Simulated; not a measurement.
# AlCu3: the cost of one run

Method: DFT PBE, scalar-relativistic, plane waves, PAW.

3 further runs of the same task are left out: 3 set aside as unsound or not needed.

### Step 1. Starting point

The structure is cubic, space group Fm-3m (No. 225). Conventional cell: a = 5.856 Å, b = 5.856 Å, c = 5.856 Å, α = 90.00°, β = 90.00°, γ = 90.00°. Around Al (site symmetry m-3m) lie 8 Cu at 2.54 Å. Cu (site symmetry m-3m) is surrounded by 8 Cu at 2.54 Å. Cu (site symmetry -43m) has 4 Al at 2.54 Å and 4 Cu at 2.54 Å as nearest neighbours.

As a file:

```cif
data_structure
_symmetry_space_group_name_H-M 'P 1'
_symmetry_Int_Tables_number 1
_cell_length_a 4.1405
_cell_length_b 4.1405
_cell_length_c 4.1405
_cell_angle_alpha 60.000
_cell_angle_beta 60.000
_cell_angle_gamma 60.000
_cell_volume 50.19
loop_
_atom_site_label
_atom_site_type_symbol
_atom_site_fract_x
_atom_site_fract_y
_atom_site_fract_z
_atom_site_occupancy
Al1 Al 0.00000 0.00000 0.00000 1
Cu1 Cu 0.50000 0.50000 0.50000 1
Cu2 Cu 0.25000 0.25000 0.25000 1
Cu3 Cu 0.75000 0.75000 0.75000 1
```

It goes back to an entry of the Materials Project, which need not be the stable form.

This cell was relaxed beforehand with the same method: volume 12.55 Å³/atom, gap on the mesh none (metal).

### Step 2. The reference run

Input file input.yaml:

```yaml
crystal:
  lattice:
    - [0.0, 2.9278066174, 2.9278066174]
    - [2.9278066174, 0.0, 2.9278066174]
    - [2.9278066174, 2.9278066174, 0.0]
  atoms:
    - { symbol: Al, position: [0.0, 0.0, 0.0] }
    - { symbol: Cu, position: [0.5, 0.5, 0.5] }
    - { symbol: Cu, position: [0.25, 0.25, 0.25] }
    - { symbol: Cu, position: [0.75, 0.75, 0.75] }
basis:
  ecutwfc: 420
kpoints:
  mp_grid: { grid: [12, 12, 12] }
hamiltonian:
  xc: pbe
scf:
  occupations: { method: fermi_dirac, width: 0.15 }
output:
  forces: true
  stress: true
  eigenvalues: true
elastic:
  mode: relaxed_ion
  stencil: two_point
```

This input was run earlier.

### Step 3. The same with SCF threshold 1e-06 eV

Input file input.yaml:

```yaml
crystal:
  lattice:
    - [0.0, 2.9278066174, 2.9278066174]
    - [2.9278066174, 0.0, 2.9278066174]
    - [2.9278066174, 2.9278066174, 0.0]
  atoms:
    - { symbol: Al, position: [0.0, 0.0, 0.0] }
    - { symbol: Cu, position: [0.5, 0.5, 0.5] }
    - { symbol: Cu, position: [0.25, 0.25, 0.25] }
    - { symbol: Cu, position: [0.75, 0.75, 0.75] }
basis:
  ecutwfc: 420
kpoints:
  mp_grid: { grid: [12, 12, 12] }
hamiltonian:
  xc: pbe
scf:
  occupations: { method: fermi_dirac, width: 0.15 }
  convergence: { dr2_threshold: 1.0e-06 }
output:
  forces: true
  stress: true
  eigenvalues: true
elastic:
  mode: relaxed_ion
  stencil: two_point
```

Command:

```
$ dft run input.yaml --threads 1 --pin off --max-ram 3072MiB --backend cpu --events-out ev --progress --plain --runs-dir out
```

What time and memory should one allow on 1 thread of Intel Xeon Platinum 8259CL at 2.50GHz (Skylake/Cascade Lake), shared host?

About 3.3 min, with a peak of 0.73 GiB.
